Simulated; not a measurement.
Field gradients along an isostructural series (Pnma)

All values are calculated (DFT, r2SCAN, plane waves and PAW, scalar-relativistic, 500 eV cutoff), not measured. The cells come from the Materials Project (computed, not necessarily observed phases), with the atoms as given. Spin–orbit coupling is left out, which moves gradients at and beside heavy atoms (Cs) by some per cent and at some sites by far more. All compounds take space group Pnma with the same Wyckoff sites and nearly the same cell shape, and differ in the element M (K, Rb, Cs). Sites are named by their Wyckoff letter. V_zz in 10²¹ V/m².

| M | compound | source | cell edges (Å) | first shell of H on d | H on d: V_zz (η) | Ga on c: V_zz (η) | M on c: V_zz (η) |
| --- | --- | --- | --- | --- | --- | --- | --- |
| K | KGaH4 | MP | 8.975, 5.509, 7.229 | 1 Ga at 1.60 Å; also 3 K at 2.80–2.92 Å | ? | ? | ? |
| Rb | RbGaH4 | MP | 9.718, 5.921, 7.812 | 1 Ga at 1.61 Å; also 3 Rb at 3.06–3.18 Å | 0.91 (0.01) | -1.98 (0.49) | -0.79 (0.35) |
| Cs | CsGaH4 | MP | 10.196, 6.105, 8.112 | 1 Ga at 1.61 Å; also 3 Cs at 3.21–3.32 Å | 0.92 (0.01) | -1.92 (0.47) | -1.44 (0.12) |

Task: Estimate the values withheld for KGaH4.

Result: H on d: 0.93 (0.02); Ga on c: -1.95 (0.33); K on c: 0.48 (0.99). Where η is near 1 the sign of V_zz means little.

Run times: 3 timed runs behind this (inputs of 24 atoms) needed 55 s to 2.5 min of wall time each, on one thread of various Arm Neoverse and Intel Xeon processors. Launch command: `dft run input.yaml --threads 1 --pin off --max-ram 2560MiB --backend cpu --events-out ev --progress --plain --runs-dir out`. The hosts were shared with other jobs. The program was a development build.
